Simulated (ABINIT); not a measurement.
The system is CdTe.

```
CELL_PARAMETERS angstrom
4.63327 0.00000 0.00000
-2.31663 4.01253 0.00000
0.00000 0.00000 7.60243
ATOMIC_POSITIONS crystal
Te 0.66667 0.33333 0.87464
Te 0.33333 0.66667 0.37464
Cd 0.66667 0.33333 0.50036
Cd 0.33333 0.66667 0.00036
```

Measurements of this composition are mostly on another form, of space group No. 216.

* Program: ABINIT 10.8.3 (patched build)
* Task: single point
* Functional: PBE
* Potentials or basis: JTH PAW PBE v2.0
* Cutoff: 599 eV
* k mesh: 7 × 7 × 4
* Occupations: fermi-dirac, width 0.05 eV
* Spin: no spin polarisation

On this cell: pressure 1.0 GPa; largest force under 0.003 eV/Å; band gap on the k mesh 0.70 eV, direct.

The same run follows on a disturbed copy (atoms moved at random, drawn with an rms of 0.05 Å):

```xyz
4
Lattice="4.6333 0.0000 0.0000 -2.3166 4.0125 0.0000 0.0000 0.0000 7.6024" Properties=species:S:1:pos:R:3 pbc="T T T"
Te    2.2880    1.3387    6.6239
Te    0.0017    2.6707    2.8528
Cd    2.3658    1.2988    3.8247
Cd   -0.0180    2.7071   -0.0088
```

Q: What changes?

A: The energy moves by +3.5 meV/atom; pressure 1.1 GPa; largest force 0.279 eV/Å; band gap on the k mesh 0.66 eV, direct.

Forces in eV/Å, atoms in the order of the input:
```
Te   0.053  0.127  0.218
Te   0.164 -0.129 -0.098
Cd  -0.166  0.123 -0.188
Cd  -0.051 -0.121  0.068
```

Stress tensor (GPa, compression positive):
```
 0.65  0.13 -0.21
 0.13  1.27  0.01
-0.21  0.01  1.28
```

Caveats: spin-orbit coupling is left out, which moves the levels of the heavy elements.

Of two timed runs behind this (PBE single point; inputs of 4 atoms), the shorter needed 2.6 min of wall time and the longer 9.4 min, on one thread of Arm Neoverse V2. Launch command: `abinit run.abi > log 2>&1`. The hosts were shared, so the times are rough.
